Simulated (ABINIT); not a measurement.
Runs of ABINIT 10.8.3 (patched build) on BaH2. Symmetry: P6_3/mmc, No. 194, hexagonal system. The conventional cell has a = 4.462 Å, b = 4.462 Å, c = 6.055 Å, α = 90.00°, β = 90.00°, γ = 120.00°. Ba (site symmetry -6m2) has 3 H at 2.58 Å as nearest neighbours. H (site symmetry -3m) is surrounded by 6 Ba at 2.99 Å and 8 H at 2.99 to 3.03 Å. H (site symmetry -6m2) has 3 Ba at 2.58 Å as nearest neighbours. The cell comes from a database or a generator and needn't be the stable form of this composition.

| task | level | potentials or basis | k mesh | cutoff (eV) | fine-grid cutoff | mesh quality | gap on the mesh (eV) | pressure (GPa) |
| --- | --- | --- | --- | --- | --- | --- | --- | --- |
| single point | PBE | JTH PAW PBE v2.0 | 9 × 9 × 6 | 680 | 1278.94 eV | not flagged | 1.67 | -0.1 |
| band structure | revPBE | JTH PAW PBE v2.0 | 7 × 7 × 5 | 680 | 1278.94 eV | not flagged | (c) | (a) |
| single point | PBE | JTH PAW PBE v2.0 | 4 × 4 × 3 | 680 | 1278.94 eV | not flagged | 2.20 | -0.1 |
| band structure | RPBE | JTH PAW PBE v2.0 | 7 × 7 × 5 | 680 | 1278.94 eV | not flagged | 2.04 | 1.4 |
| band structure | HCTH407 | JTH PAW PBE v2.0 | 7 × 7 × 5 | 680 | 1278.94 eV | not flagged | 2.26 | 2.4 |
| single point | LDA | JTH PAW LDA v2.0 | 6 × 6 × 4 | 816 | 1414.99 eV | not flagged | 1.33 | -3.0 |
| single point | PBEsol | JTH PAW PBE v2.0 | 3 × 3 × 2 | 680 | 1278.94 eV | coarse | 1.42 | (b) |
| band structure | PBE | JTH PAW PBE v2.0 | 7 × 7 × 5 | 680 | 1278.94 eV | not flagged | (d) | -0.1 |

Alike in all rows: no spin polarisation; cell as given; smearing fermi-dirac 0.05 eV.

**Question.** Estimate the missing entries.

**Answer.** (a) 1.0; (b) -1.5; (c) 2.00; (d) 1.88.

Caveats: some runs use coarse meshes; this set's barium file shifts pressures by 1.5 GPa and gaps by 0.1 eV against other sets; spin-orbit coupling is left out, which moves the levels of the heavy elements; the PAW data sets were made with another functional, which shifts forces and pressure a little (some runs); the mesh misses the band edges, which the band path finds closer together (some runs); an odd mesh through Γ misses points on the zone boundary, where band edges often lie (some runs).

A k mesh can miss the band edges, and the runs leave out spin-orbit coupling on Ba.

Wall time of the runs with 6 atoms in the input: PBEsol single point, 25 s; LDA single point, 58 s; PBE single point (2 runs), 21 s to 1.7 min each; revPBE band structure, 2.2 min; RPBE band structure, 2.2 min; HCTH407 band structure, 2.6 min; PBE band structure, 2.8 min. They ran on one thread of Arm Neoverse V1. Launch command: `abinit run.abi > log 2>&1`. Each time covers all that its run computed. The hosts were shared with other jobs.
